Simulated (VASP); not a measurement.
Crystal: SiTe2.

```
CELL_PARAMETERS angstrom
3.80047 0.00000 0.00000
-1.90024 3.29130 0.00000
0.00000 0.00000 7.07909
ATOMIC_POSITIONS crystal
Te 0.66667 0.33333 0.22659
Te 0.33333 0.66667 0.77341
Si 0.00000 0.00000 0.00000
```

The cell comes from a database or a generator and needn't be the stable form of this composition.

| Property | Result |
| --- | --- |
| Program | VASP 6.6.1 |
| Task | single point |
| Functional | PBEsol |
| Potentials or basis | VASP PAW PBE potentials, release 64 (Te, Si) |
| Cutoff | 520 eV |
| k mesh | 8 × 8 × 4 |
| Occupations | fermi-dirac, width 0.05 eV |
| Spin | no spin polarisation |

On this cell: pressure -1.4 GPa; largest force 0.112 eV/Å; band gap on the k mesh none (metal or under the smearing width).

The same run follows on a disturbed copy (atoms moved at random, drawn with an rms of 0.05 Å):

```
Te Si
1.0
     3.80047    0.00000    0.00000
    -1.90024    3.29130    0.00000
     0.00000    0.00000    7.07909
Te Si
2 1
Direct
  0.68567 0.34460 0.22954
  0.31737 0.66014 0.77235
  0.00317 0.00467 0.99955
```

**Question.** What changes?

**Answer.** The energy (extrapolated to zero smearing) moves by +3.4 meV/atom; pressure -1.8 GPa; largest force 0.203 eV/Å; band gap on the k mesh none (metal or under the smearing width).

Forces on the atoms (eV/Å):
```
Te  -0.154 -0.077 -0.061
Te   0.166  0.114 -0.028
Si  -0.012 -0.037  0.089
```

Stress tensor (GPa, compression positive):
```
-2.50 -0.39 -0.87
-0.39 -2.04 -0.52
-0.87 -0.52 -0.74
```

Caveats: the PAW data sets were made with another functional, which shifts forces and pressure a little; this functional lacks dispersion, which binds the layers, so the pressure and a relaxed spacing across them are unreliable (some runs).

Cost: of two timed runs behind this (PBEsol single point; inputs of 3 atoms), the shorter took 34 s of wall time and the longer 1.9 min, on one MPI rank of Intel Xeon Platinum 8488C (Sapphire Rapids). Launch command: `mpirun -np 1 vasp_std > vasp.out`. The hosts were shared with other jobs, which can slow a run.
